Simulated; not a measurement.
# Ca2MgN2 (P1): convergence with k mesh

Aim: find how far k mesh must go before the results for Ca2MgN2 settle, at r2SCAN. This setting moves, with any that are tied to it; all else stays.

Program: an electronic-structure code. These are calculated values, not measurements. Logs are shortened: lines on timing, memory, paths and dates and some standing lists are left out, and cuts for length are marked.

### Step 1. The cell of the first run

The typed cell holds 5 atoms: a = 3.589 Å, b = 3.589 Å, c = 8.231 Å, α = 90.07°, β = 90.07°, γ = 60.16°.

The cell comes from a database or a generator and needn't be the stable form of this composition.

The cell isn't the ideal one: atoms moved at random, drawn with an rms of 0.05 Å.

### Step 2. With k mesh 3 × 3 × 1

input.yaml

```yaml
crystal:
  lattice:
    - [3.1055337007, -1.7987363718, 0.0]
    - [3.1055337007, 1.7987363718, 0.0]
    - [-0.0119057446, 0.0, 8.2309665291]
  atoms:
    - { symbol: Ca, position: [0.334911, 0.334044, 0.717181] }
    - { symbol: Ca, position: [0.670448, 0.658037, 0.277875] }
    - { symbol: Mg, position: [0.000289, -0.011917, 0.001733] }
    - { symbol: "N", position: [0.344285, 0.326121, 0.156717] }
    - { symbol: "N", position: [0.665704, 0.658272, 0.844086] }
hamiltonian:
  xc: r2scan
  pseudopotentials: { kind: paw }
kpoints:
  mp_grid: { grid: [3, 3, 1] }
scf:
  occupations: { method: methfessel_paxton, width: 0.1 }
output:
  forces: true
  stress: true
  eigenvalues: true
```

Potentials or basis: built-in PAW.

Run with:

```console
dft run input.yaml --threads 2 --pin off --max-ram 5632MiB --backend cpu --events-out ev --progress --plain --runs-dir out
```

Log:

```text
Warning: RAYON_NUM_THREADS=2 ignored (pool sized by the plan → 2); use --threads N
Engine: dft, aarch64-unknown-linux-gnu
Pseudopotentials: kind: paw
Pseudopotential: Ca, paw, valence charge 10, recommended cutoff 500 eV (meta_gga), Ca.paw
Pseudopotential: Mg, paw, valence charge 10, recommended cutoff 500 eV (meta_gga), Mg.paw
Pseudopotential: N, paw, valence charge 5, recommended cutoff 500 eV (meta_gga), N.paw
Functional definition: r2SCAN
  parameter k0 = 0.174
  parameter k1 = 0.065
  parameter a1 = 4.9479
  exchange = r2scan_x(k0 = k0, k1 = k1, a1 = a1)
  correlation = r2scan_c
Crystal: 5 atoms, lattice volume = 91.957 Å³
Basis set: ecut = 500 eV, 2355 PW (Γ), exchange–correlation on 108×108×256 points (64 copies of the dense FFT grid, shifted against one another)
Bands: 25, of which v1, the nominal top of the filled ones, is band 20 counted from 1 (19 counted from 0)
Symmetry: 1 space group operations
Space group: P1 (ITA 1), of the structure as read, at distance tolerance 4.5e-5 Å
k-points: 5 of 9 (time reversal used)
Non-local potential: Ca, projectors of the file, l = 0: 3, l = 1: 2, l = 2: 2
Non-local potential: Mg, projectors of the file, l = 0: 3, l = 1: 2, l = 2: 1
Non-local potential: N, projectors of the file, l = 0: 2, l = 1: 2, l = 2: 1
PAW form: soft (Blöchl's): semilocal exchange-correlation on the pseudo side does not see the compensation charge
PAW frozen core: Ca, regenerated for the run's functional (the file was generated under x = pbe(κ = 0.804, μ = 0.2195149727645171), c = pbe(β = 0.06672455060314922))
PAW frozen core: Mg, regenerated for the run's functional (the file was generated under x = pbe(κ = 0.804, μ = 0.2195149727645171), c = pbe(β = 0.06672455060314922))
PAW frozen core: N, regenerated for the run's functional (the file was generated under x = pbe(κ = 0.804, μ = 0.2195149727645171), c = pbe(β = 0.06672455060314922))
PAW one-centre angular grid: Ca, 302 points (default); XC on 160 Gauss nodes
PAW one-centre angular grid: Mg, 302 points (default); XC on 224 Gauss nodes
[... 18 lines left out ...]
Free energy (F): -6342.328514 eV
Harris-Foulkes:  -6342.328514 eV  (|F-HF|=2.11e-8)
Internal energy: -6342.325673 eV  (E = F + TS)
E sigma→0 (E₀):  -6342.327804 eV
Entropy (-TS):   -0.002840 eV (-0.568 meV/atom)
Fermi energy:    6.041503 eV
--- Per-component energies (eV) ---
  E_band       = -634.757741
  E_kinetic    = 892.814661
  E_local      = -4163.528467  (includes V_loc(G=0)·N_el)
  E_nonlocal   = 312.536440
  E_hartree    = 1544.678958
  E_xc         = -420.617704
  E_vxc        = -598.045671  (∫ρ·V_xc dr)
  E_paw        = -2280.610893  (= ΣΔE_a)
  E_vpaw       = -204.142343  (= ΣTr[D̂ρ^β])
  E_aug_tail   = 0.000025  (compensation charges beyond the density's cutoff)
  E_vtau       = 36.249397  (kinetic-family band-sum trace: ∫τ·v_τ [+ j·A + Jᵃ·Aᵃ] dr)
  E_ewald      = -2227.072027
  E_core_change = -0.526668  (= ΣΔE_core)
  E_smearing   = -0.002840  (= −TS)
  E_closure    = 0.000000  (closes the sum)
  Σ components = -6342.328514   (vs F -6342.328514, Δ=0.00e0)
--- Forces (eV/Å), atoms counted from 1 ---
  atom   1  Ca    -0.17861870    -0.04575270     0.79028769
  atom   2  Ca     0.10278061    -0.05968079    -0.38155630
  atom   3  Mg     0.05215803     0.01732118    -0.25192217
  atom   4  N     -0.17448944     0.05928302     0.31276091
  atom   5  N      0.19817539     0.02883502    -0.46959634
  max |Σ_I F_I| component: 2.62e-5 eV/Å
--- Stress (GPa, compression-positive) ---
       -2.203699       0.102733       0.492770
        0.102733      -3.548022      -0.014462
        0.492768      -0.014462      -1.668901
  P = ⅓ Tr σ = -2.4735 GPa (-24.735 kbar)
--- Band table (eV; the first three rows and the last of 5) ---
  k-point 0: bands = ["-70.7726", "-35.9103", "-35.8575", "-35.8506", "-34.4907", "-34.4279", "-14.9238", "-14.8415", "-14.5187", "-14.5102", "-14.4569", "-14.4528", "-6.5736", "-5.9112", "3.1793", "5.2782", "5.4798", "5.4992", "5.5302", "5.7827", "5.8056", "10.9663", "11.0544", "11.9769", "12.0194"]
  k-point 1: bands = ["-70.7724", "-35.9090", "-35.8610", "-35.8534", "-34.4642", "-34.4008", "-14.8700", "-14.8320", "-14.7890", "-14.7359", "-14.5697", "-14.5169", "-6.0737", "-5.7042", "3.5713", "4.3860", "4.6072", "5.4058", "5.9392", "5.9854", "6.9171", "9.6831", "10.5442", "11.0760", "12.2145"]
  k-point 2: bands = ["-70.7724", "-35.9090", "-35.8594", "-35.8550", "-34.4641", "-34.4009", "-14.8694", "-14.8330", "-14.7898", "-14.7361", "-14.5720", "-14.5130", "-6.0771", "-5.7007", "3.5671", "4.3936", "4.5945", "5.4067", "5.9498", "5.9912", "6.9083", "9.6682", "10.5366", "11.0906", "12.2152"]
  k-point 4: bands = ["-70.7723", "-35.9084", "-35.8622", "-35.8553", "-34.4505", "-34.3869", "-14.8528", "-14.8180", "-14.7913", "-14.7536", "-14.7308", "-14.6755", "-5.7507", "-5.6861", "3.7380", "4.6223", "4.6557", "4.8398", "5.9615", "5.9819", "8.0621", "9.2113", "9.3129", "10.4394", "12.0928"]
```

It took 3.9 s on 2 threads of Arm Neoverse V2, shared host; peak memory 0.48 GiB.

What came out:

- Free energy: -6342.3285 eV
- Pressure: -2.5 GPa
- Largest force: 0.812 eV/Å
- Band gap on the k mesh: none (metal or under the smearing width)

### Step 3. With k mesh 3 × 3 × 2

Changes to input.yaml since step 2:

```diff
@@ -15,3 +15,3 @@
 kpoints:
-  mp_grid: { grid: [3, 3, 1] }
+  mp_grid: { grid: [3, 3, 2] }
 scf:
```

Potentials or basis: built-in PAW.

Run with:

```console
dft run input.yaml --threads 2 --pin off --max-ram 5632MiB --backend cpu --events-out ev --progress --plain --runs-dir out
```

Run time: 4.8 s. Hardware: 2 threads of Arm Neoverse V2, shared host; peak memory 0.48 GiB.

Results:

```
Free energy            : -6342.4085 eV
Pressure               : -2.4 GPa
Largest force          : 0.888 eV/Å
Band gap on the k mesh : none (metal or under the smearing width)
```

### Step 4. With k mesh 4 × 4 × 2

Changes to input.yaml since step 3:

```diff
@@ -15,3 +15,3 @@
 kpoints:
-  mp_grid: { grid: [3, 3, 2] }
+  mp_grid: { grid: [4, 4, 2] }
 scf:
```

Run with:

```console
dft run input.yaml --threads 2 --pin off --max-ram 5632MiB --backend cpu --events-out ev --progress --plain --runs-dir out
```

Run time: 6.5 s. Hardware: 2 threads of Arm Neoverse V2, shared host; peak memory 0.49 GiB.

What came out:

```
Free energy            : -6342.4813 eV
Pressure               : -2.6 GPa
Largest force          : 0.841 eV/Å
Band gap on the k mesh : none (metal or under the smearing width)
```

### Step 5. With k mesh 5 × 5 × 2

Changes to input.yaml since step 4:

```diff
@@ -15,3 +15,3 @@
 kpoints:
-  mp_grid: { grid: [4, 4, 2] }
+  mp_grid: { grid: [5, 5, 2] }
 scf:
```

Run with:

```console
dft run input.yaml --threads 2 --pin off --max-ram 5632MiB --backend cpu --events-out ev --progress --plain --runs-dir out
```

Run time: 8.6 s. Hardware: 2 threads of Arm Neoverse V2, shared host; peak memory 0.5 GiB.

What came out:

```
Free energy            : -6342.4748 eV
Pressure               : -2.5 GPa
Largest force          : 0.814 eV/Å
Band gap on the k mesh : none (metal or under the smearing width)
```

### Step 6. With k mesh 6 × 6 × 3

Changes to input.yaml since step 5:

```diff
@@ -15,3 +15,3 @@
 kpoints:
-  mp_grid: { grid: [5, 5, 2] }
+  mp_grid: { grid: [6, 6, 3] }
 scf:
```

Potentials or basis: built-in PAW.

Run with:

```console
dft run input.yaml --threads 2 --pin off --max-ram 5632MiB --backend cpu --events-out ev --progress --plain --runs-dir out
```

Run time: 14 s. Hardware: 2 threads of Arm Neoverse V2, shared host; peak memory 0.53 GiB.

The run converged. Its results:

```yaml
Free_energy: -6342.4785 eV
Pressure: -2.5 GPa
Largest_force: 0.811 eV/Å
Band_gap_on_the_k_mesh: none (metal or under the smearing width)
```

### Step 7. With k mesh 8 × 8 × 3

Changes to input.yaml since step 6:

```diff
@@ -15,3 +15,3 @@
 kpoints:
-  mp_grid: { grid: [6, 6, 3] }
+  mp_grid: { grid: [8, 8, 3] }
 scf:
```

Run with:

```console
dft run input.yaml --threads 2 --pin off --max-ram 5632MiB --backend cpu --events-out ev --progress --plain --runs-dir out
```

Run time: 24 s. Hardware: 2 threads of Arm Neoverse V2, shared host; peak memory 0.59 GiB.

The run converged. Its results:

| Property | Result |
| --- | --- |
| Free energy | -6342.4824 eV |
| Pressure | -2.5 GPa |
| Largest force | 0.822 eV/Å |
| Band gap on the k mesh | none (metal or under the smearing width) |

### Step 8. With k mesh 10 × 10 × 4

Changes to input.yaml since step 7:

```diff
@@ -15,3 +15,3 @@
 kpoints:
-  mp_grid: { grid: [8, 8, 3] }
+  mp_grid: { grid: [10, 10, 4] }
 scf:
```

Run with:

```console
dft run input.yaml --threads 2 --pin off --max-ram 5632MiB --backend cpu --events-out ev --progress --plain --runs-dir out
```

Wall time 48 s (2 threads of Arm Neoverse V2, shared host); peak memory 0.79 GiB.

Results (log left out):

```
Free energy            : -6342.4808 eV
Pressure               : -2.5 GPa
Largest force          : 0.815 eV/Å
Band gap on the k mesh : none (metal or under the smearing width)
```

### Step 9. With k mesh 12 × 12 × 5

Changes to input.yaml since step 8:

```diff
@@ -15,3 +15,3 @@
 kpoints:
-  mp_grid: { grid: [10, 10, 4] }
+  mp_grid: { grid: [12, 12, 5] }
 scf:
```

Potentials or basis: built-in PAW.

Run with:

```console
dft run input.yaml --threads 2 --pin off --max-ram 5632MiB --backend cpu --events-out ev --progress --plain --runs-dir out
```

It took 79 s on 2 threads of Arm Neoverse V2, shared host; peak memory 1.1 GiB.

It converged, with:

| Quantity | Value |
| --- | --- |
| Free energy | -6342.4795 eV |
| Pressure | -2.5 GPa |
| Largest force | 0.813 eV/Å |
| Band gap on the k mesh | none (metal or under the smearing width) |

### Step 10. With k mesh 14 × 14 × 6

Changes to input.yaml since step 9:

```diff
@@ -15,3 +15,3 @@
 kpoints:
-  mp_grid: { grid: [12, 12, 5] }
+  mp_grid: { grid: [14, 14, 6] }
 scf:
```

Run with:

```console
dft run input.yaml --threads 2 --pin off --max-ram 5632MiB --backend cpu --events-out ev --progress --plain --runs-dir out
```

It took 2.2 min on 2 threads of Arm Neoverse V2, shared host; peak memory 1.5 GiB.

Results (log left out):

| Item | Value |
| --- | --- |
| Free energy | -6342.4799 eV |
| Pressure | -2.5 GPa |
| Largest force | 0.814 eV/Å |
| Band gap on the k mesh | none (metal or under the smearing width) |

### Step 11. The series at a glance

```tsv
k mesh	energy less the tightest run, at zero smearing (meV/atom)	pressure (GPa)	largest force (eV/Å)	SCF cycles	CPU time (s)	peak memory (GiB)
3 × 3 × 1	30.50	-2.47	0.812	9	7.6	0.48
3 × 3 × 2	13.96	-2.41	0.888	9	9.4	0.48
4 × 4 × 2	-0.17	-2.62	0.841	9	13	0.49
5 × 5 × 2	0.98	-2.52	0.814	10	17	0.5
6 × 6 × 3	0.37	-2.53	0.811	9	28	0.53
8 × 8 × 3	-0.47	-2.55	0.822	10	48	0.59
10 × 10 × 4	-0.22	-2.53	0.815	10	95	0.79
12 × 12 × 5	0.08	-2.52	0.813	10	160	1.1
14 × 14 × 6	0.00	-2.53	0.814	10	260	1.5
```

Against the tightest run, the energy stays within 1 meV/atom from 4 × 4 × 2 on; the pressure stays within 0.1 GPa from 4 × 4 × 2 on; the largest force stays within 0.005 eV/Å from 10 × 10 × 4 on. Meshes of other sizes hit other points, so gaps and Fermi surfaces needn't settle smoothly. The tightest run that finished is the yardstick and may itself not be fully converged.

Caveats: the PAW data sets come from PBE, with cores solved anew for the run's functional, which leaves a small shift of forces and pressure.
